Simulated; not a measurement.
## Structure optimisation: lanthanum, dhcp

These are results of DFT, r2SCAN, plane waves (500 eV) with PAW, scalar-relativistic, not measurements. The PAW files were generated under PBE, with cores re-solved for the functional.

k-point mesh 10×10×3, Fermi-Dirac smearing 0.1 eV, no spin polarisation. Cell and atoms relax.

Starting structure:

```
La
1.0
     3.77000    0.00000    0.00000
    -1.88500    3.26492    0.00000
     0.00000    0.00000   12.15900
La
4
Direct
  0.00000 0.00000 0.00000
  0.00000 0.00000 0.50000
  0.33333 0.66667 0.75000
  0.66667 0.33333 0.25000
```

Q: What cell does the relaxation end in?

A: P6_3/mmc with a = 3.787 Å, c = 12.062 Å (c/a = 3.185); 37.46 Å³ per atom against 37.42 at the start (0.1 %).

Q: How much energy does the relaxation gain?

A: 0.5 meV per atom.

The r2SCAN relaxation behind this (4 atoms in its input) needed 93 s of wall time on one thread (processor not recorded). The program was a development build.
